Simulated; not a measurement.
The system is InCo3N.

```xyz
5
Lattice="3.8271 0.0000 0.0000 0.0000 3.8271 0.0000 0.0000 0.0000 3.8271" Properties=species:S:1:pos:R:3 pbc="T T T"
In    0.0000    0.0000    0.0000
Co    0.0000    1.9136    1.9136
Co    1.9136    0.0000    1.9136
Co    1.9136    1.9136    0.0000
N     1.9136    1.9136    1.9136
```

The cell comes from a database or a generator and needn't be the stable form of this composition.

Base run:

* Program: an electronic-structure code
* Functional: PBE
* Potentials or basis: built-in PAW
* Cutoff: 420 eV (not typed: the program's choice for these potentials)
* k mesh: 5 × 5 × 5
* Occupations: fermi-dirac, width 0.05 eV
* Spin: collinear spin, antiferromagnetic start
* Starting moments: [0.0, 2.0, -2.0, 2.0, 0.0] μB

Its results: band gap on the k mesh none (metal or under the smearing width); pressure 3.4 GPa; net moment 2.78 μB per cell; site moments In -0.03; Co +0.89; N +0.10 μB.

Q: The run is repeated on the same cell with these changes: functional from PBE to PBEsol. What comes out?

A: Band gap on the k mesh none (metal or under the smearing width); pressure -6.1 GPa; net moment 2.62 μB per cell; site moments In -0.03; Co +0.83; N +0.09 μB.

PBEsol binds more tightly than PBE, so the same cell stands under less pressure.

Caveats: the starting moments weren't kept; the PAW data sets come from PBE, with cores solved anew for the run's functional, which leaves a small shift of forces and pressure (some runs).

Of two timed runs behind this (inputs of 5 atoms), the shorter took 13 s of wall time and the longer 18 s, on 2 threads of Arm Neoverse V1. Among them: PBEsol single point, 13 s. Launch command: `dft run input.yaml --threads 2 --pin off --max-ram 5632MiB --backend cpu --events-out ev --progress --plain --runs-dir out`. The hosts were shared, and the program was a development build.
